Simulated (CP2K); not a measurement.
Here is a CP2K 2026.2 calculation.

Contents of c_bands.inp:

```
&GLOBAL
  PROJECT c_bands
  RUN_TYPE ENERGY_FORCE
  PRINT_LEVEL LOW
&END GLOBAL
&FORCE_EVAL
  METHOD QS
  STRESS_TENSOR ANALYTICAL
  &DFT
    BASIS_SET_FILE_NAME BASIS_MOLOPT
    POTENTIAL_FILE_NAME GTH_POTENTIALS
    &MGRID
      CUTOFF 450
      REL_CUTOFF 60
      NGRIDS 5
    &END MGRID
    &QS
      METHOD GPW
      EPS_DEFAULT 1.0E-10
    &END QS
    &KPOINTS
      SCHEME MONKHORST-PACK 13 13 13
      GAMMA_CENTERED T
      SYMMETRY T
      SYMMETRY_BACKEND SPGLIB
    &END KPOINTS
    &SCF
      SCF_GUESS ATOMIC
      EPS_SCF 1.0E-6
      MAX_SCF 100
      ADDED_MOS 10
      CHOLESKY OFF
      EPS_EIGVAL 1.0E-7
      &DIAGONALIZATION ON
        ALGORITHM STANDARD
      &END DIAGONALIZATION
      &MIXING ON
        METHOD BROYDEN_MIXING
        ALPHA 0.4
        BETA 1.5
        NBUFFER 8
      &END MIXING
      &SMEAR ON
        METHOD FERMI_DIRAC
        ELECTRONIC_TEMPERATURE 580.23
      &END SMEAR
    &END SCF
    &XC
      &XC_FUNCTIONAL PBE
      &END XC_FUNCTIONAL
    &END XC
    &PRINT
      &KPOINTS ON
      &END KPOINTS
      &MULLIKEN ON
      &END MULLIKEN
      &MO ON
        ENERGIES T
        OCCUPATION_NUMBERS T
        &EACH
          QS_SCF 0
        &END EACH
        ADD_LAST NUMERIC
      &END MO
      &LOWDIN ON
      &END LOWDIN
      &HIRSHFELD ON
        SHAPE_FUNCTION DENSITY
      &END HIRSHFELD
      &BAND_STRUCTURE
        FILE_NAME bands.bs
        ADDED_MOS 4
        &KPOINT_SET
          UNITS B_VECTOR
          NPOINTS 6
          SPECIAL_POINT GAMMA 0.00000000 0.00000000 0.00000000
          SPECIAL_POINT X 0.50000000 0.00000000 0.50000000
          SPECIAL_POINT W 0.50000000 0.25000000 0.75000000
          SPECIAL_POINT K 0.37500000 0.37500000 0.75000000
          SPECIAL_POINT GAMMA 0.00000000 0.00000000 0.00000000
          SPECIAL_POINT L 0.50000000 0.50000000 0.50000000
          SPECIAL_POINT U 0.62500000 0.25000000 0.62500000
          SPECIAL_POINT W 0.50000000 0.25000000 0.75000000
          SPECIAL_POINT L 0.50000000 0.50000000 0.50000000
          SPECIAL_POINT K 0.37500000 0.37500000 0.75000000
        &END KPOINT_SET
        &KPOINT_SET
          UNITS B_VECTOR
          NPOINTS 6
          SPECIAL_POINT U 0.62500000 0.25000000 0.62500000
          SPECIAL_POINT X 0.50000000 0.00000000 0.50000000
        &END KPOINT_SET
      &END BAND_STRUCTURE
    &END PRINT
  &END DFT
  &SUBSYS
    &CELL
      ABC 2.5220660407 2.5220660408 2.5220660407
      ALPHA_BETA_GAMMA 59.9999999986 59.9999999991 59.9999999994
      PERIODIC XYZ
    &END CELL
    &COORD
      SCALED
      C   0.7500000000 0.7500000000 0.7500000000
      C   0.5000000000 0.5000000000 0.5000000000
    &END COORD
    &KIND C
      BASIS_SET DZVP-MOLOPT-SR-GTH-q4
      POTENTIAL GTH-PADE-q4
    &END KIND
    &PRINT
      &ATOMIC_COORDINATES ON
      &END ATOMIC_COORDINATES
      &CELL ON
      &END CELL
      &SYMMETRY ON
      &END SYMMETRY
    &END PRINT
  &END SUBSYS
  &PRINT
    &FORCES ON
    &END FORCES
    &STRESS_TENSOR ON
    &END STRESS_TENSOR
  &END PRINT
&END FORCE_EVAL
```

Potentials or basis: GTH_POTENTIALS C GTH-PADE-q4; DZVP-MOLOPT-SR-GTH basis.

Launch:

```console
$ OMP_NUM_THREADS=1 cp2k.psmp -i c_bands.inp -o c_bands.out
```

Question: Estimate the pressure.

Answer: -8.6 GPa.

Question: Estimate the band gap along the path.

Answer: 4.45 eV, indirect (least direct gap 5.63 eV).

Levels at the corners of the path, in eV from the valence-band top:
```csv
point,band 1,band 2,band 3,band 4,band 5,band 6,band 7,band 8,band 9
Γ,-21.15,0.00,0.00,0.00,5.63,5.63,5.63,14.12,29.94
X,-12.54,-12.54,-6.22,-6.22,5.17,5.17,16.66,16.66,24.79
W,-11.75,-11.75,-8.21,-8.21,11.04,11.04,12.59,12.59,22.41
K,-12.74,-11.53,-9.19,-5.29,6.05,11.23,14.33,15.76,19.82
Γ,-21.15,0.00,0.00,0.00,5.63,5.63,5.63,14.12,29.94
L,-15.43,-13.19,-2.77,-2.77,8.64,8.64,9.15,17.51,24.33
U,-12.74,-11.53,-9.19,-5.29,6.05,11.23,14.33,15.76,19.82
W,-11.75,-11.75,-8.21,-8.21,11.04,11.04,12.59,12.59,22.41
L,-15.43,-13.19,-2.77,-2.77,8.64,8.64,9.15,17.51,24.33
K,-12.74,-11.53,-9.19,-5.29,6.05,11.23,14.33,15.76,19.82
U,-12.74,-11.53,-9.19,-5.29,6.05,11.23,14.33,15.76,19.82
X,-12.54,-12.54,-6.22,-6.22,5.17,5.17,16.66,16.66,24.79
```

Caveat: the potentials were made for another functional, which shifts forces and pressure; the basis of atomic orbitals isn't converged, which shifts pressures, moduli and gaps.

The PBE band structure behind this (2 atoms in its input) took 36 s of wall time on one thread of Arm Neoverse V2. The host was shared with other jobs.
